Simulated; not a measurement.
Crystal: NaTiO2.

```
Ti Na O
1.0
     1.50659    0.86983    5.39905
    -1.50659    0.86983    5.39905
     0.00000   -1.73966    5.39905
Ti Na O
1 1 2
Direct
  0.50000 0.50000 0.50000
  0.00000 0.00000 0.00000
  0.23620 0.23620 0.23620
  0.76380 0.76380 0.76380
```

The cell comes from a database or a generator and needn't be the stable form of this composition.

| Property | Result |
| --- | --- |
| Program | unnamed code |
| Task | relaxation of cell and atoms |
| Functional | PBEsol |
| Potentials or basis | all-electron LAPW, scalar-relativistic |
| Basis error allowed | 0.002 eV/atom |
| k mesh | 10 × 10 × 10 |
| Occupations | fermi-dirac, width 0.05 eV |
| Spin | no spin polarisation |

At the start: volume 10.61 Å³/atom.

Where does the relaxation end?

Over 6 steps the energy falls by 8.9 meV/atom and the volume is 10.35 Å³/atom (-2.5 %); space group R-3m (No. 166, to 0.05 Å).

The path:
```tsv
step	energy change (eV)	largest force (eV/Å)	volume (Å³)
1	0.0000	0.0334	42.45
2	-0.0313	0.1741	41.69
3	-0.0353	0.0165	41.49
4	-0.0354	0.0103	41.41
5	-0.0354	0.0001	41.38
6	-0.0355	0.0005	41.38
```

Final structure:
```yaml
crystal:
  lattice:
    - [1.47646, 0.85243, 5.48017]
    - [-1.47646, 0.85243, 5.48017]
    - [0.00000, -1.70487, 5.48017]
  atoms:
    - { symbol: Ti, position: [0.50000, 0.50000, 0.50000] }
    - { symbol: Na, position: [0.00000, 0.00000, 0.00000] }
    - { symbol: O, position: [0.23652, 0.23652, 0.23652] }
    - { symbol: O, position: [0.76348, 0.76348, 0.76348] }
```

The PBEsol cell relaxation behind this (4 atoms in its input) needed 2.7 min (wall time) on 2 threads of AMD EPYC (Zen 3), with a peak memory of 0.77 GiB. Launch command: `dft run input.yaml --threads 2 --pin off --max-ram 8192MiB --backend cpu --events-out ev --progress --plain --runs-dir out`. The host was shared with other jobs. The program was a development build.
